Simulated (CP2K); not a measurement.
## MnAu under changes of volume

One of the cells (16.827 Å³/atom); the others are scaled copies at fixed shape and fractional positions:

```xyz
2
Lattice="3.1887 0.0000 0.0000 0.0000 3.1887 0.0000 0.0000 0.0000 3.3099" Properties=species:S:1:pos:R:3 pbc="T T T"
Au    0.0000    0.0000    0.0000
Mn    1.5944    1.5944    1.6549
```

The cell comes from a database or a generator and needn't be the stable form of this composition.

- Program: CP2K 2026.2
- Functional: PBEsol
- Potentials or basis: GTH_POTENTIALS Au GTH-PBE-q11, Mn GTH-PBE-q15; TZVP-MOLOPT-SR-GTH basis
- Density cutoff: 6803 eV
- k mesh: 8 × 8 × 8
- Occupations: fermi-dirac, width 0.05 eV
- Spin: collinear spin, ferromagnetic start
- Starting moments: [0.0, 4.0] μB

```tsv
volume (Å³/atom)	energy over the lowest point (meV/atom)	pressure (GPa)	moment (μB per cell)
15.818	?	?	?
16.154	0.00	0.6	4.13
16.491	1.27	-1.8	4.19
16.827	7.39	-4.1	4.23
17.164	17.99	-6.1	4.26
17.500	32.72	-8.0	4.29
17.837	51.23	-9.7	4.30
```

Task: What does the run at 15.818 Å³/atom give?

Result: Energy over the lowest point 4.04 meV/atom; pressure 3.4 GPa; moment 4.07 μB per cell.

Worked out: A Birch-Murnaghan fit of order 3 (a polynomial in V^(-2/3)) to the other rows has its minimum at 16.24 Å³/atom with B0 = V·E''(V) = 119 GPa and B' = 3.1 at fixed shape and positions, which overstates the stiffness. It gives 4.03 meV/atom at 15.818 Å³/atom, against the run's 4.04, and -dE/dV = 3.3 GPa, against 3.4. A parabola through the other rows of the moment, of slope 0.208 μB per Å³/atom there, extrapolates to 4.07 μB, against the run's 4.07.

Energies are extrapolated to zero smearing.

Caveats: with these potentials and basis sets, volumes of gold and of layered tellurides can stand 1.5 % and more from those of plane-wave programs; the potentials were made for another functional, which shifts forces and pressure; the basis of atomic orbitals isn't converged, which shifts pressures, moduli and gaps.

Cost: 7 timed runs behind this (PBEsol single point; inputs of 2 atoms) took 77 s to 2.2 min of wall time each (median 83 s), on one thread of Arm Neoverse V1. Launch command: `OMP_NUM_THREADS=1 cp2k.psmp -i mnau_eos.inp -o mnau_eos.out`. The hosts were shared with other jobs.
